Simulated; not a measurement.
Here is a calculation.

input.yaml

```yaml
crystal:
  lattice:
    - [3.115202, 0.0, 0.0]
    - [0.0, 3.115202, 0.0]
    - [0.0, 0.0, 3.115202]
  atoms:
    - { symbol: Rh, position: [0.0, 0.0, 0.0] }
    - { symbol: Ti, position: [0.5, 0.5, 0.5] }
hamiltonian:
  xc: pbe
  pseudopotentials: { kind: paw }
kpoints:
  mp_grid: { grid: [9, 9, 9] }
scf:
  occupations: { method: gaussian, width: 0.017 }
output:
  forces: true
  stress: true
  eigenvalues: true
  write_density: true
  write_potential: true
  elf: true
  volumetric_format: npy
```

Potentials or basis: built-in PAW.

Run with:

```bash
$ dft run input.yaml --threads 2 --pin off --max-ram 5632MiB --backend cpu --events-out ev --progress --plain --runs-dir out
```

(1) Estimate the band gap on the k mesh.

(2) What does it give for the pressure?

## Answers

(1) none (metal or under the smearing width).

(2) -0.9 GPa.

Timing: the PBE single point behind this (2 atoms in its input) took 1.1 s of wall time on 2 threads of Arm Neoverse V1, with a peak memory of 0.3 GiB. The host was shared, and the program was a development build.
